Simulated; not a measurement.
## SiO₂: one atom moved along a line

Method: DFT LDA, scalar-relativistic, plane waves, PAW. The runs took a 420 eV cutoff, a Γ-centred 8×8×8 mesh and Gaussian smearing (0.05 eV). No spin polarisation. Energies are free energies at this smearing, counted from the undisturbed cell; pressure is positive in compression.

Zero of the scan (relaxed at this level; this form isn't the usual structure):

```xyz
6
Lattice="-2.4625 2.4625 3.6437 2.4625 -2.4625 3.6437 2.4625 2.4625 -3.6437" Properties=species:S:1:pos:R:3 pbc="T T T"
Si    0.0000    0.0000    0.0000
Si    0.0000    2.4625    1.8218
O     1.2312    2.9514    2.7328
O     0.4889    1.2312    0.9109
O    -1.2312    1.9736    2.7328
O    -0.4889    3.6937    0.9109
```

Atom 3 (O) is moved by x along the Cartesian unit vector (0.766, -0.304, 0.567); the cell and all other atoms stay fixed.

```tsv
x (Å)	ΔE (meV/cell)	force along x on the moved atoms (eV/Å)	pressure (GPa)	gap on the mesh (eV)
-0.6000	10793.5	41.59	38.6	3.87
-0.4500	5614.2	27.73	21.4	4.75
-0.3000	?	?	9.0	5.32
-0.1500	?	7.64	1.9	?
0.0000	0.0	0.00	0.0	5.76
0.1500	688.3	-9.95	4.2	5.65
0.3000	3384.0	-28.01	16.3	5.45
0.4500	9977.2	-64.00	39.7	5.18
0.5250	15819.8	-93.41	56.9	5.01
0.6000	?	?	78.6	4.82
```

Give the withheld values.

ΔE (meV/cell) at x (Å) = -0.3000: 2347.3; force along x on the moved atoms (eV/Å) at x (Å) = -0.3000: 16.33; ΔE (meV/cell) at x (Å) = -0.1500: 576.7; gap on the mesh (eV) at x (Å) = -0.1500: 5.62; ΔE (meV/cell) at x (Å) = 0.6000: 24269.9; force along x on the moved atoms (eV/Å) at x (Å) = 0.6000: -134.09.

Run times: 10 of the runs behind this (LDA single point; inputs of 6 atoms) needed 8.9 to 32 s of wall time each (median 29 s), on 1 to 2 threads of Intel Xeon 6975P-C (Granite Rapids) or Intel Xeon at 2.5 GHz (Skylake/Cascade Lake). Launch command of the longest: `dft run input.yaml --threads 1 --pin off --max-ram 2560MiB --backend cpu --events-out ev --progress --plain --runs-dir out`. The hosts were shared, and the program was a development build.
